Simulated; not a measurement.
**How much do the gradients of Ir₂Pb₂O₇ depend on the method?**

Cell: a computed structure from the Materials Project (it need not be an observed phase), taken as it stands.

```cif
data_Ir2Pb2O7
_symmetry_space_group_name_H-M 'Fd-3m:1'
_symmetry_Int_Tables_number 227
_cell_length_a 10.2971
_cell_length_b 10.2971
_cell_length_c 10.2971
_cell_angle_alpha 90.000
_cell_angle_beta 90.000
_cell_angle_gamma 90.000
loop_
_atom_site_label
_atom_site_type_symbol
_atom_site_symmetry_multiplicity
_atom_site_Wyckoff_symbol
_atom_site_fract_x
_atom_site_fract_y
_atom_site_fract_z
Ir Ir 16 c 0.6250 0.3750 0.8750
Pb Pb 16 d 0.1250 0.3750 0.8750
O9 O 48 f 0.5000 0.5000 0.2054
O21 O 8 b 0.2500 0.2500 0.7500
```

One atom of each set is listed; the run and its k-mesh use a cell of 22 atoms with edges of 7.28, 7.28, 7.28 Å.

First run. The numbers come from a DFT calculation (PBE, plane waves and PAW, scalar-relativistic, 420 eV cutoff, Γ-centred 4×4×4 k-points, Fermi–Dirac smearing 0.01 eV).

| site | V_zz (10²¹ V/m²) | η |
| --- | --- | --- |
| Ir | -3.84 | 0.00 |
| Pb | -25.5 | 0.00 |
| O9 | 6.15 | 0.77 |

Second run. The same atoms and settings, except that the functional is r2SCAN and the cutoff is 500 eV.

(1) Given the first result, estimate the second.

Results:

(1) 

```csv
site,V_zz,η,change of V_zz
Ir,-2.56,0.00,+1.28
Pb,-24.4,0.00,+1.07
O9,5.87,0.80,-0.28
```

The largest change of V_zz is on Ir, from -3.84 to -2.56. In per cent, |V_zz| changes by -33 on Ir, -4 on Pb, -4 on O (all sites that start above 0.5). Sites without a gradient aren't listed.

Spin–orbit coupling is left out, which by the program's warning shifts gradients at and beside heavy atoms such as Ir and Pb by some per cent, and by up to a factor of two.
For the first run: With a gap of 0.1 eV on this mesh, the gradients can still move by some per cent as the k-mesh gets denser.
For the second run: With a gap of 0.2 eV on this mesh, the gradients can still move by some per cent as the k-mesh gets denser.

Cost: of two timed runs behind this (inputs of 22 atoms), the shorter took 19 s of wall time and the longer 42 s, on 4 threads of Arm Neoverse N1. Launch command: `dft run input.yaml --threads 4 --pin off --max-ram 8192MiB --backend cpu --events-out ev --progress --plain --runs-dir out`. The hosts were shared, so the times are rough. The program was a development build.
